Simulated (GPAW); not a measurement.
Input of a GPAW 26.7.0 run:

File run.py:

```python
from ase import Atoms
from ase.calculators.mixing import SumCalculator
from ase.filters import FrechetCellFilter
from ase.io import write
from ase.optimize import BFGS
from dftd4.ase import DFTD4
from gpaw import GPAW, PW, setup_paths

setup_paths.insert(0, '.')

atoms = Atoms(['Pd'],
              cell=[[0.0, 1.9465, 1.9465],
                    [1.9465, 0.0, 1.9465],
                    [1.9465, 1.9465, 0.0]],
              scaled_positions=[[0.0, 0.0, 0.0]],
              pbc=True)

calc = GPAW(mode=PW(600),
            xc='PBEsol',
            kpts={'size': (12, 12, 12), 'gamma': True},
            occupations={'name': 'fermi-dirac', 'width': 0.05},
            nbands=17,
            convergence={'density': 1e-05, 'forces': 0.0001},
            maxiter=150,
            txt='gpaw.txt')
atoms.calc = SumCalculator([calc, DFTD4(method='pbesol')])
opt = BFGS(FrechetCellFilter(atoms), trajectory='relax.traj', logfile='-')
done = opt.run(fmax=0.02, steps=60)
calc.write('gs.gpw')
write('result.traj', atoms)
print('Converged:', done)
print('Cell:', atoms.cell.cellpar().round(4))
print('Volume:', round(atoms.get_volume(), 4))
print(atoms.get_scaled_positions().round(5))
```

Potentials or basis: PAW data sets generated in the run's folder for this functional, pw.

Launch:

```sh
$ gpaw-setup -f PBEsol Pd
$ OMP_NUM_THREADS=1 python run.py
```

Task: Predict the band gap on the k mesh.

Result: None (metal or under the smearing width).

Task: What does it give for the relaxed cell?

Result: a = 2.728 Å, b = 2.728 Å, c = 2.728 Å, α = 60.00°, β = 60.00°, γ = 60.00°.

Task: What does it give for the dispersion energy per atom?

Result: -0.294 eV.

Task: Predict the relaxed volume.

Result: 14.36 Å³/atom.

Step by step:
| step | energy change (eV) | largest force (eV/Å) | pressure (GPa) | volume (Å³) |
| --- | --- | --- | --- | --- |
| 1 | 0.0000 | 0.0000 | -5.38 | 14.75 |
| 2 | -0.0067 | 0.0000 | -1.20 | 14.44 |
| 3 | -0.0071 | 0.0000 | 0.06 | 14.35 |

Caveat: the real-space grid changes only in steps as the cell moves; pairwise dispersion overbinds metals, which lowers pressure and volume.

The PBEsol+D4 cell relaxation behind this took 19 s of wall time on one thread of Intel Xeon 6975P-C (Granite Rapids). The host was shared with other jobs.
